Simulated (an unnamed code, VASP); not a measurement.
ZrS in VASP and in the unnamed code

File INCAR:

```
PREC = Accurate ; ENCUT = 900
EDIFF = 1E-6 ; ISMEAR = -1
SIGMA = 0.05 ; LREAL = False
LASPH = True ; NELM = 60
ALGO = Normal ; ISIF = 3
LWAVE = False ; LCHARG = False
GGA = PE ; IBRION = 2
NSW = 40 ; EDIFFG = -0.005
```

KPOINTS

```
regular mesh
0
Gamma
  9 9 9
```

Contents of POSCAR:

```
ZrS
1.0
    0.0000000000      2.6250000000      2.6250000000
    2.6250000000      0.0000000000      2.6250000000
    2.6250000000      2.6250000000      0.0000000000
Zr S
1 1
Direct
    0.0000000000      0.0000000000      0.0000000000
    0.5000000000      0.5000000000      0.5000000000
```

The input input.yaml:

```yaml
crystal:
  lattice:
    - [0.0, 2.625, 2.625]
    - [2.625, 0.0, 2.625]
    - [2.625, 2.625, 0.0]
  atoms:
    - { symbol: Zr, position: [0.0, 0.0, 0.0] }
    - { symbol: S, position: [0.5, 0.5, 0.5] }
hamiltonian:
  xc: pbe
  pseudopotentials: { kind: paw }
kpoints:
  mp_grid: { grid: [9, 9, 9] }
scf:
  occupations: { method: fermi_dirac, width: 0.05 }
output:
  forces: true
  stress: true
  write_density: true
  write_potential: true
  elf: true
  volumetric_format: npy
relax:
  f_tol: 0.01
  max_steps: 40
  cell: { stress_tol: 0.05 }
```

Alike in both runs: task relaxation of cell and atoms; functional PBE; k mesh 9 × 9 × 9; occupations fermi-dirac, width 0.05 eV; no spin polarisation.

|  | VASP | unnamed code |
| --- | --- | --- |
| version | VASP 6.6.1 | unnamed code |
| potentials or method | VASP PAW PBE potentials, release 64 (Zr_sv, S) | unnamed-code PAW |
| plane-wave cutoff (eV) | 900 | 420 |
| valence electrons in the cell | 18 | 18 |

The unnamed code gave:

| Item | Value |
| --- | --- |
| gap on the k mesh at the Fermi level, each at its own relaxed structure (eV) | none |
| relaxed volume (Å³/atom) | 17.86 |
| relaxed cell length with the largest relative difference (Å) | 3.697 |
| energy change over the relaxation (meV/atom) | -1 |

Task: Estimate VASP's values.

Result: gap on the k mesh at the Fermi level, each at its own relaxed structure (eV): none; relaxed volume (Å³/atom): 17.87; relaxed cell length with the largest relative difference (Å): 3.697; energy change over the relaxation (meV/atom): -1.

A gap of «none» marks a metal or a gap that the smearing closes.

Caveats: the bands computed are all filled at some k points, so no gap is given (VASP); the plane-wave basis is chosen anew once the cell has moved, so the energies of steps on either side of that aren't comparable (unnamed code).

Time and hardware:

|  | VASP | unnamed code |
| --- | --- | --- |
| wall time | not given | 2 s |
| run on | 1 core | 2 threads |
| processor | Intel Xeon Platinum 8375C (Ice Lake) | Intel Xeon 6975P-C (Granite Rapids) |
| launch command | `mpirun -np 1 vasp_std > vasp.out` | `dft run input.yaml --threads 2 --pin off --max-ram 5632MiB --backend cpu --events-out ev --progress --plain --runs-dir out` |

Each time is that of a single run on a host shared with other jobs, which can slow it. The unnamed code's time covers its whole relaxation, of 4 steps. The unnamed code was a development build. These times show the scale of the cost.
